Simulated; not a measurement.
## Spin-resolved density of states of GdP (Fm-3m)

Geometry: a structure from the Materials Project; nothing is relaxed.

Settings: PBE, 9×9×9 k mesh, Fermi–Dirac smearing of 0.05 eV. LAPW is all-electron LAPW. Site moments are integrated in spheres about the atoms. DFT+U (Dudarev's form): U = 3.0 eV on Gd f.

The input and its command:

```yaml
crystal:
  lattice:
    - [0.0, 2.8699375197, 2.8699375197]
    - [2.8699375197, 0.0, 2.8699375197]
    - [2.8699375197, 2.8699375197, 0.0]
  atoms:
    - { symbol: Gd, position: [0.0, 0.0, 0.0], spin: 7.0 }
    - { symbol: P, position: [0.5, 0.5, 0.5] }
magnetization:
  spin_polarized: true
kpoints:
  mp_grid: { grid: [9, 9, 9] }
scf:
  occupations: { method: fermi_dirac, width: 0.05 }
hamiltonian:
  xc: pbe
  pseudopotentials: { kind: all_electron, lapw: { basis_error: 0.001 } }
  hubbard: { sites: [{ species: Gd, l: f, u_eff: 3 }] }
output:
  forces: true
  stress: true
  eigenvalues: true
  hubbard: { sites: [{ species: Gd, l: f }] }
  populations: true
  dos: { projected: true, de: 0.1, e_range: [-10, 8] }
```

Command: `dft run input.yaml --threads 1 --pin off --max-ram 3072MiB --backend cpu --events-out ev --progress --plain --runs-dir out`

Problem. Give the density of states by spin, smoothed by a Gaussian of 0.15 eV.

Solution. 
```csv
E − E_F (eV),majority (states/eV/cell),minority (states/eV/cell)
-7.00,0.00,0.00
-6.75,0.00,0.00
-6.50,0.00,0.00
-6.25,0.57,0.00
-6.00,10.22,0.00
-5.75,15.38,0.00
-5.50,1.82,0.00
-5.25,0.02,0.00
-5.00,0.00,0.00
-4.75,0.00,0.00
-4.50,0.00,0.00
-4.25,0.01,0.00
-4.00,0.09,0.02
-3.75,0.23,0.14
-3.50,0.43,0.31
-3.25,0.66,0.56
-3.00,0.77,0.74
-2.75,0.71,0.77
-2.50,0.53,0.61
-2.25,0.62,0.47
-2.00,1.70,0.93
-1.75,2.01,2.26
-1.50,1.46,2.00
-1.25,1.02,1.33
-1.00,0.72,0.91
-0.75,0.51,0.58
-0.50,0.30,0.26
-0.25,0.15,0.09
0.00,0.11,0.03
0.25,0.11,0.05
0.50,0.14,0.11
0.75,0.19,0.17
1.00,0.26,0.25
1.25,0.34,0.36
1.50,0.41,0.58
1.75,0.45,1.00
2.00,0.52,2.21
2.25,0.66,9.70
2.50,0.77,11.93
2.75,0.67,2.80
3.00,0.67,1.05
3.25,0.85,1.00
3.50,1.23,0.92
3.75,1.45,0.76
4.00,1.53,0.85
4.25,1.61,1.13
4.50,1.27,1.34
```
Site moments (μB): Gd1 7.06, P2 -0.09. Cell moment 6.99 μB.

Löwdin populations of d and f shells (filled inner shells left out):

```json
{"shell": "Gd1 5d", "up": "1.13", "down": "0.95"}
{"shell": "Gd1 4f", "up": "6.99", "down": "0.05"}
```

Further occupied bands lie below the window, the nearest with its top at -8.5 eV.

Spin–orbit coupling is left out although heavy atoms are present. With open f shells a run can end in a state that isn't the lowest. None of this fixes the real material's magnetic order: only patterns that fit the cell were computed, at zero temperature, with a functional that can overstate moments.

The run behind this (2 atoms in its input) needed 30 s (wall time) on one thread of Arm Neoverse V1, with a peak memory of 0.44 GiB. The host was shared with other jobs. The program was a development build.
